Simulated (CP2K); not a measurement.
# Sn (Im-3m) in CP2K: further runs

Runs on Sn. Level: LDA. Tasks: single point, equation of state.

Program: CP2K 2026.2. These are calculated values, not measurements. Logs are shortened: lines on timing, memory, paths and dates and some standing lists are left out, and cuts for length are marked.

## Step 1: Starting point

The structure is cubic, space group Im-3m (No. 229). Conventional cell: a = 3.789 Å, b = 3.789 Å, c = 3.789 Å, α = 90.00°, β = 90.00°, γ = 90.00°. Sn (site symmetry m-3m) is surrounded by 8 Sn at 3.28 Å.

This isn't the form of Sn at room conditions, which is tetragonal (white tin).

## Step 2: Single point, LDA, 27.20 Å³/atom

The input, sn_eos.inp:

```
&GLOBAL
  PROJECT sn_eos
  RUN_TYPE ENERGY_FORCE
  PRINT_LEVEL LOW
&END GLOBAL
&FORCE_EVAL
  METHOD QS
  STRESS_TENSOR ANALYTICAL
  &DFT
    BASIS_SET_FILE_NAME BASIS_MOLOPT_UZH
    POTENTIAL_FILE_NAME GTH_POTENTIALS
    &MGRID
      CUTOFF 450
      REL_CUTOFF 60
      NGRIDS 5
    &END MGRID
    &QS
      METHOD GPW
      EPS_DEFAULT 1.0E-10
    &END QS
    &KPOINTS
      SCHEME MONKHORST-PACK 10 10 10
      GAMMA_CENTERED T
      SYMMETRY T
      SYMMETRY_BACKEND SPGLIB
    &END KPOINTS
    &SCF
      SCF_GUESS ATOMIC
      EPS_SCF 1.0E-6
      MAX_SCF 100
      ADDED_MOS 8
      CHOLESKY OFF
      EPS_EIGVAL 1.0E-7
      &DIAGONALIZATION ON
        ALGORITHM STANDARD
      &END DIAGONALIZATION
      &MIXING ON
        METHOD BROYDEN_MIXING
        ALPHA 0.4
        BETA 1.5
        NBUFFER 8
      &END MIXING
      &SMEAR ON
        METHOD FERMI_DIRAC
        ELECTRONIC_TEMPERATURE [K] 580.226
      &END SMEAR
    &END SCF
    &XC
      &XC_FUNCTIONAL
        &LDA_X
        &END LDA_X
        &LDA_C_PW
        &END LDA_C_PW
      &END XC_FUNCTIONAL
    &END XC
    &PRINT
      &KPOINTS ON
      &END KPOINTS
      &MULLIKEN ON
      &END MULLIKEN
      &MO ON
        ENERGIES T
        OCCUPATION_NUMBERS T
        &EACH
          QS_SCF 0
        &END EACH
        ADD_LAST NUMERIC
      &END MO
    &END PRINT
  &END DFT
  &SUBSYS
    &CELL
      A 3.2816332135 0.0000000000 0.0000000000
      B -1.0938777378 3.0939534649 0.0000000000
      C -1.0938777378 -1.5469767324 2.6794422987
      PERIODIC XYZ
    &END CELL
    &COORD
      Sn  0.0000000000 0.0000000000 0.0000000000
    &END COORD
    &KIND Sn
      BASIS_SET TZVP-MOLOPT-PBE-GTH-q4
      POTENTIAL GTH-PADE-q4
    &END KIND
    &PRINT
      &ATOMIC_COORDINATES ON
      &END ATOMIC_COORDINATES
      &CELL ON
      &END CELL
    &END PRINT
  &END SUBSYS
  &PRINT
    &FORCES ON
    &END FORCES
    &STRESS_TENSOR ON
    &END STRESS_TENSOR
  &END PRINT
&END FORCE_EVAL
```

Potentials or basis: GTH_POTENTIALS Sn GTH-PADE-q4; TZVP-MOLOPT-PBE-GTH basis.

On the command line:

```bash
$ OMP_NUM_THREADS=1 cp2k.psmp -i sn_eos.inp -o sn_eos.out
```

sn_eos.out:

```text

 CP2K| version string:                                       CP2K version 2026.2
 CP2K| Input file name                                                sn_eos.inp

 GLOBAL| Force Environment number                                              1
 GLOBAL| Basis set file name                                    BASIS_MOLOPT_UZH
 GLOBAL| Potential file name                                      GTH_POTENTIALS
 GLOBAL| MM Potential file name                                     MM_POTENTIAL
 GLOBAL| Coordinate file name                                      __STD_INPUT__
 GLOBAL| Method name                                                        CP2K
 GLOBAL| Project name                                                     sn_eos
 GLOBAL| Run type                                                   ENERGY_FORCE
 GLOBAL| FFT library                                                       FFTW3
[... 8 lines left out ...]
 GLOBAL| CPU model name                                                  UNKNOWN

 CELL| Volume [angstrom^3]:                                            27.204968
 CELL| Vector a [angstrom]:       3.282     0.000     0.000   |a| =     3.281633
 CELL| Vector b [angstrom]:      -1.094     3.094     0.000   |b| =     3.281633
 CELL| Vector c [angstrom]:      -1.094    -1.547     2.679   |c| =     3.281633
 CELL| Angle (b,c), alpha [degree]:                                   109.471221
 CELL| Angle (a,c), beta  [degree]:                                   109.471221
 CELL| Angle (a,b), gamma [degree]:                                   109.471221
 CELL| Numerically orthorhombic:                                              NO
 CELL| Periodicity                                                           XYZ

 CELL_REF| Volume [angstrom^3]:                                        27.204968
 CELL_REF| Vector a [angstrom     3.282     0.000     0.000   |a| =     3.281633
 CELL_REF| Vector b [angstrom    -1.094     3.094     0.000   |b| =     3.281633
 CELL_REF| Vector c [angstrom    -1.094    -1.547     2.679   |c| =     3.281633
 CELL_REF| Angle (b,c), alpha [degree]:                               109.471221
 CELL_REF| Angle (a,c), beta  [degree]:                               109.471221
 CELL_REF| Angle (a,b), gamma [degree]:                               109.471221
 CELL_REF| Numerically orthorhombic:                                          NO
 CELL_REF| Periodicity                                                       XYZ
[... 9 lines left out ...]
 TOTAL NUMBERS AND MAXIMUM NUMBERS

  Total number of            - Atomic kinds:                                   1
                             - Atoms:                                          1
                             - Shell sets:                                     1
                             - Shells:                                         7
                             - Primitive Cartesian functions:                  4
                             - Cartesian basis functions:                     18
                             - Spherical basis functions:                     17

  Maximum angular momentum of- Orbital basis functions:                        2
                             - Local part of the GTH pseudopotential:          0
                             - Non-local part of the GTH pseudopotential:      4

 MODULE QUICKSTEP: ATOMIC COORDINATES IN ANGSTROM

   Atom Kind Element         X             Y             Z       Z(eff)     Mass
      1    1 Sn   50      0.000000      0.000000      0.000000   4.0000 118.7100

 SCF PARAMETERS         Density guess:                                    ATOMIC
                        --------------------------------------------------------
                        max_scf:                                             100
[... 7 lines left out ...]
                        --------------------------------------------------------
                        level_shift [a.u.]:                             0.000000
                        added MOs                                         8    0
                        --------------------------------------------------------
                        Mixing method:                            BROYDEN_MIXING
[... 11 lines left out ...]
 *******************************************************************************
 BRILLOUIN| K-point scheme                                        Monkhorst-Pack
 BRILLOUIN| K-Point grid                                            10   10   10
 BRILLOUIN| Gamma-centered k-point mesh                                     ON
 BRILLOUIN| K-point symmetry accuracy                               0.100000E-05
 BRILLOUIN| K-Point point group symmetrization                                ON
 BRILLOUIN| Symmetry backend                                             SPGLIB
 BRILLOUIN| Symmetry reduction method                                    SPGLIB
[... 43 lines left out ...]
  Core density on regular grids:                3.9999999982       -0.0000000018
  Total charge density on r-space grids:       -0.0000000018
  Total charge density g-space grids:          -0.0000000018

  Overlap energy of the core charge distribution:               0.00000000000437
  Self energy of the core charge distribution:                 -7.46035812955711
  Core Hamiltonian energy:                                      1.51629567511946
  Hartree energy:                                               3.40798765702805
  Exchange-correlation energy:                                 -1.02493985368082
  Electronic entropic energy:                                  -0.00026697491414
  Fermi energy:                                                 0.17457791695209

  Total energy:                                                -3.56128162599886
  Total energy (extrapolated to T->0):                         -3.56114813854179

 MO| EIGENVALUES AND OCCUPATION NUMBERS FOR K POINT 1
 MO|
 MO|  Index      Eigenvalue [a.u.]        Eigenvalue [eV]             Occupation
 MO|      1              -0.003500              -0.095249               2.000000
 MO|      2               0.101809               2.770360               2.000000
 MO|      3               0.101809               2.770361               2.000000
 MO|      4               0.333330               9.070376               0.000000
 MO|      5               0.526102              14.315958               0.000000
 MO|      6               0.526102              14.315959               0.000000
 MO|      7               0.677680              18.440621               0.000000
 MO|      8               1.036352              28.200559               0.000000
 MO|      9               1.036352              28.200576               0.000000
 MO|     10               1.282476              34.897943               0.000000
 MO| Sum:                                                               6.000000
 MO| E(Fermi):            0.174578 a.u.          4.750507 eV
 MO| Band gap:            0.000000 a.u.          0.000001 eV

 MO| EIGENVALUES AND OCCUPATION NUMBERS FOR K POINT 2
 MO|
 MO|  Index      Eigenvalue [a.u.]        Eigenvalue [eV]             Occupation
 MO|      1              -0.027667              -0.752853               2.000000
 MO|      2               0.063173               1.719035               2.000000
 MO|      3               0.128641               3.500507               2.000000
 MO|      4               0.381374              10.377714               0.000000
 MO|      5               0.560867              15.261967               0.000000
 MO|      6               0.621727              16.918062               0.000000
 MO|      7               0.667809              18.171996               0.000000
 MO|      8               0.947096              25.771781               0.000000
 MO|      9               1.076128              29.282944               0.000000
[... 189 lines left out ...]
 MO| EIGENVALUES AND OCCUPATION NUMBERS FOR K POINT 14
 MO|
 MO|  Index      Eigenvalue [a.u.]        Eigenvalue [eV]             Occupation
 MO|      1              -0.085156              -2.317209               2.000000
 MO|      2               0.152989               4.163046               1.999984
 MO|      3               0.200870               5.465948               0.000001
 MO|      4               0.309722               8.427968               0.000000
 MO|      5               0.477268              12.987134               0.000000
 MO|      6               0.661333              17.995788               0.000000
 MO|      7               0.730237              19.870749               0.000000
 MO|      8               0.872415              23.739613               0.000000
 MO|      9               0.973661              26.494663               0.000000
 MO|     10               1.178747              32.075337               0.000000
 MO| Sum:                                                               3.999985
 MO| E(Fermi):            0.174578 a.u.          4.750507 eV

 [... the levels of further k-points ...]

 !-----------------------------------------------------------------------------!
                     Mulliken Population Analysis

 #  Atom  Element  Kind  Atomic population                           Net charge
       1     Sn       1          4.000000                              0.000000
 # Total charge                              4.000000                  0.000000

 !-----------------------------------------------------------------------------!

 ENERGY| Total FORCE_EVAL ( QS ) energy [hartree]             -3.561281681128504

 FORCES| Atomic forces [hartree/bohr]
 FORCES|   Atom     x               y               z               |f|
 FORCES|      1 -5.60540712E-15 -2.24045069E-15 -1.49644424E-15   6.21928884E-15
 FORCES| Sum    -5.60540712E-15 -2.24045069E-15 -1.49644424E-15
 FORCES| Total atomic force                                       6.21928884E-15

 STRESS| Analytical stress tensor [bar]
 STRESS|                        x                   y                   z
 STRESS|      x       -3.22933091100E+04   3.81139764789E-05   4.21304772204E-03
 STRESS|      y        3.81139764789E-05  -3.22933538345E+04   3.32885531462E-04
 STRESS|      z        4.21304772204E-03   3.32885531462E-04  -3.22933898677E+04
 STRESS| 1/3 Trace                                            -3.22933509374E+04
 STRESS| Determinant                                          -3.36774605820E+13

 STRESS| Eigenvectors and eigenvalues of the analytical stress tensor [bar]
 STRESS|                        1                   2                   3
 STRESS| Eigenvalues  -3.22933900899E+04  -3.22933538315E+04  -3.22933088908E+04
 STRESS|      x          -0.051949166584     -0.001703650238      0.998648277256
 STRESS|      y          -0.009114282282      0.999957705414      0.001231763817
 STRESS|      z           0.998608138335      0.009037973195      0.051962496965
```

It took 15 s on 1 thread of Arm Neoverse V2, shared host; peak memory 0.21 GiB.

What came out:

- Free energy: -96.9074 eV
- Pressure: -3.2 GPa
- Band gap on the k mesh: none (metal or under the smearing width)

Caveat: the basis of atomic orbitals isn't converged, which shifts pressures, moduli and gaps.

## Step 3: Single point, LDA, 26.66 Å³/atom (volume scaled by 0.98)

Edit sn_eos.inp of step 2 so:

```diff
@@ -11,2 +11,3 @@
     POTENTIAL_FILE_NAME GTH_POTENTIALS
+    WFN_RESTART_FILE_NAME previous-RESTART.kp
     &MGRID
@@ -27,3 +28,3 @@
     &SCF
-      SCF_GUESS ATOMIC
+      SCF_GUESS RESTART
       EPS_SCF 1.0E-6
@@ -72,5 +73,5 @@
     &CELL
-      A 3.2816332135 0.0000000000 0.0000000000
-      B -1.0938777378 3.0939534649 0.0000000000
-      C -1.0938777378 -1.5469767324 2.6794422987
+      A 3.2596081659 0.0000000000 0.0000000000
+      B -1.0865360553 3.0731880509 0.0000000000
+      C -1.0865360553 -1.5365940254 2.6614589226
       PERIODIC XYZ
```

Potentials or basis: GTH_POTENTIALS Sn GTH-PADE-q4; TZVP-MOLOPT-PBE-GTH basis.

On the command line:

```bash
$ OMP_NUM_THREADS=1 cp2k.psmp -i sn_eos.inp -o sn_eos.out
```

Wall time 10 s (1 thread of Arm Neoverse V2, shared host); peak memory 0.21 GiB.

It converged, with:

```yaml
Free_energy: -96.9171 eV
Pressure: -2.4 GPa
Band_gap_on_the_k_mesh: none (metal or under the smearing width)
```

Caveat: the basis of atomic orbitals isn't converged, which shifts pressures, moduli and gaps.

## Step 4: Single point, LDA, 27.75 Å³/atom (volume scaled by 1.02)

Edit sn_eos.inp of step 3 so:

```diff
@@ -73,5 +73,5 @@
     &CELL
-      A 3.2596081659 0.0000000000 0.0000000000
-      B -1.0865360553 3.0731880509 0.0000000000
-      C -1.0865360553 -1.5365940254 2.6614589226
+      A 3.3033665172 0.0000000000 0.0000000000
+      B -1.1011221724 3.1144438201 0.0000000000
+      C -1.1011221724 -1.5572219100 2.6971874668
       PERIODIC XYZ
```

On the command line:

```bash
$ OMP_NUM_THREADS=1 cp2k.psmp -i sn_eos.inp -o sn_eos.out
```

It took 13 s on 1 thread of Arm Neoverse V2, shared host; peak memory 0.21 GiB.

Results (log left out):

- Free energy: -96.8952 eV
- Pressure: -3.9 GPa
- Band gap on the k mesh: none (metal or under the smearing width)

Caveat: the basis of atomic orbitals isn't converged, which shifts pressures, moduli and gaps.

## Step 5: Single point, LDA, 26.12 Å³/atom (volume scaled by 0.96)

Edit sn_eos.inp of step 4 so:

```diff
@@ -73,5 +73,5 @@
     &CELL
-      A 3.3033665172 0.0000000000 0.0000000000
-      B -1.1011221724 3.1144438201 0.0000000000
-      C -1.1011221724 -1.5572219100 2.6971874668
+      A 3.2372813819 0.0000000000 0.0000000000
+      B -1.0790937939 3.0521381570 0.0000000000
+      C -1.0790937939 -1.5260690785 2.6432291798
       PERIODIC XYZ
```

On the command line:

```bash
$ OMP_NUM_THREADS=1 cp2k.psmp -i sn_eos.inp -o sn_eos.out
```

Run time: 10 s. Hardware: 1 thread of Arm Neoverse V2, shared host; peak memory 0.21 GiB.

Results (log left out):

```
Free energy            : -96.9239 eV
Pressure               : -1.6 GPa
Band gap on the k mesh : none (metal or under the smearing width)
```

Caveat: the basis of atomic orbitals isn't converged, which shifts pressures, moduli and gaps.

## Step 6: Single point, LDA, 28.29 Å³/atom (volume scaled by 1.04)

Edit sn_eos.inp of step 5 so:

```diff
@@ -73,5 +73,5 @@
     &CELL
-      A 3.2372813819 0.0000000000 0.0000000000
-      B -1.0790937939 3.0521381570 0.0000000000
-      C -1.0790937939 -1.5260690785 2.6432291798
+      A 3.3248175501 0.0000000000 0.0000000000
+      B -1.1082725167 3.1346680479 0.0000000000
+      C -1.1082725167 -1.5673340239 2.7147021619
       PERIODIC XYZ
```

Potentials or basis: GTH_POTENTIALS Sn GTH-PADE-q4; TZVP-MOLOPT-PBE-GTH basis.

On the command line:

```bash
$ OMP_NUM_THREADS=1 cp2k.psmp -i sn_eos.inp -o sn_eos.out
```

Run time: 12 s. Hardware: 1 thread of Arm Neoverse V2, shared host; peak memory 0.21 GiB.

The run converged. Its results:

* Free energy: -96.8807 eV
* Pressure: -4.6 GPa
* Band gap on the k mesh: none (metal or under the smearing width)

Caveat: the basis of atomic orbitals isn't converged, which shifts pressures, moduli and gaps.

## Step 7: Single point, LDA, 25.57 Å³/atom (volume scaled by 0.94)

Edit sn_eos.inp of step 6 so:

```diff
@@ -73,5 +73,5 @@
     &CELL
-      A 3.3248175501 0.0000000000 0.0000000000
-      B -1.1082725167 3.1346680479 0.0000000000
-      C -1.1082725167 -1.5673340239 2.7147021619
+      A 3.2146423098 0.0000000000 0.0000000000
+      B -1.0715474366 3.0307938352 0.0000000000
+      C -1.0715474366 -1.5153969176 2.6247444549
       PERIODIC XYZ
```

On the command line:

```bash
$ OMP_NUM_THREADS=1 cp2k.psmp -i sn_eos.inp -o sn_eos.out
```

Wall time 12 s (1 thread of Arm Neoverse V2, shared host); peak memory 0.21 GiB.

It converged, with:

| Quantity | Value |
| --- | --- |
| Free energy | -96.9275 eV |
| Pressure | -0.6 GPa |
| Band gap on the k mesh | none (metal or under the smearing width) |

Caveat: the basis of atomic orbitals isn't converged, which shifts pressures, moduli and gaps.

## Step 8: Single point, LDA, 28.84 Å³/atom (volume scaled by 1.06)

Edit sn_eos.inp of step 7 so:

```diff
@@ -73,5 +73,5 @@
     &CELL
-      A 3.2146423098 0.0000000000 0.0000000000
-      B -1.0715474366 3.0307938352 0.0000000000
-      C -1.0715474366 -1.5153969176 2.6247444549
+      A 3.3459953030 0.0000000000 0.0000000000
+      B -1.1153317676 3.1546346248 0.0000000000
+      C -1.1153317676 -1.5773173123 2.7319937247
       PERIODIC XYZ
```

On the command line:

```bash
$ OMP_NUM_THREADS=1 cp2k.psmp -i sn_eos.inp -o sn_eos.out
```

It took 12 s on 1 thread of Arm Neoverse V2, shared host; peak memory 0.21 GiB.

It converged, with:

```yaml
Free_energy: -96.8642 eV
Pressure: -5.1 GPa
Band_gap_on_the_k_mesh: none (metal or under the smearing width)
```

Caveat: the basis of atomic orbitals isn't converged, which shifts pressures, moduli and gaps.

## Step 9: Equation of state, LDA

Potentials or basis: GTH_POTENTIALS Sn GTH-PADE-q4; TZVP-MOLOPT-PBE-GTH basis.

This step only gathers the single runs of the series.

What came out:

* Equilibrium volume: 25.28 Å³/atom (rough: see the caveat)
* Bulk modulus: 51 GPa (rough)

Energy against volume, from the lowest point:
```csv
volume (Å³/atom),energy (meV/atom)
25.573,0.00
26.117,3.63
26.661,10.46
27.205,20.12
27.749,32.31
28.293,46.79
28.837,63.31
```

Caveat: the minimum lies near or beyond the end of the volumes run; the basis of atomic orbitals isn't converged, which shifts pressures, moduli and gaps.
